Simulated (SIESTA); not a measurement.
## MoSe2 in SIESTA: the effect of functional

Slab: MoSe2, a slab with vacuum.

```
CELL_PARAMETERS angstrom
3.32115 0.00000 0.00000
-1.66058 2.87620 0.00000
0.00000 0.00000 36.04450
ATOMIC_POSITIONS crystal
Mo 0.33333 0.66667 0.09444
Mo 0.33333 0.66667 0.71746
Mo 0.66667 0.33333 0.28254
Mo 0.66667 0.33333 0.90556
Se 0.66667 0.33333 0.04854
Se 0.66667 0.33333 0.67162
Se 0.33333 0.66667 0.23664
Se 0.33333 0.66667 0.85967
Se 0.66667 0.33333 0.14033
Se 0.66667 0.33333 0.76336
Se 0.33333 0.66667 0.32838
Se 0.33333 0.66667 0.95146
```

Alike in all runs:

- Program: SIESTA 5.4.2
- Task: band structure
- Basis: DZP (energy shift 0.003 Ry; two zetas on semicore shells)
- Grid cutoff: 800 Ry
- Energy shift: 0.003 Ry
- k mesh: 9 × 9 × 1
- Occupations: fermi-dirac, width 0.05 eV
- Spin: no spin polarisation

**Question.** One run gave: gap on the mesh 1.10 eV; largest force 0.44 eV/Å. Which functional did it use?
A. PBE
B. LDA
C. PBEsol

**Answer.** B.

```tsv
functional	potentials or basis	gap on the mesh (eV)	largest force (eV/Å)
PBE	PseudoDojo 0.4 standard (PBE files)	1.12	1.03
LDA	PseudoDojo 0.4 standard (LDA files)	1.10	0.44
PBEsol	PseudoDojo 0.4 standard (PBEsol files)	1.12	0.64
```

Caveats: the basis of atomic orbitals isn't converged, which shifts pressures, moduli and gaps.

Wall time of the runs with 12 atoms in the input: LDA band structure, 4.2 min; PBEsol band structure, 4.4 min; PBE band structure, 4.6 min. They ran on one thread of Arm Neoverse V1. Launch command of the longest: `siesta MoSe2.fdf > MoSe2.out 2>&1`. This isn't a like-for-like benchmark. The hosts were shared with other jobs, which can slow a run.
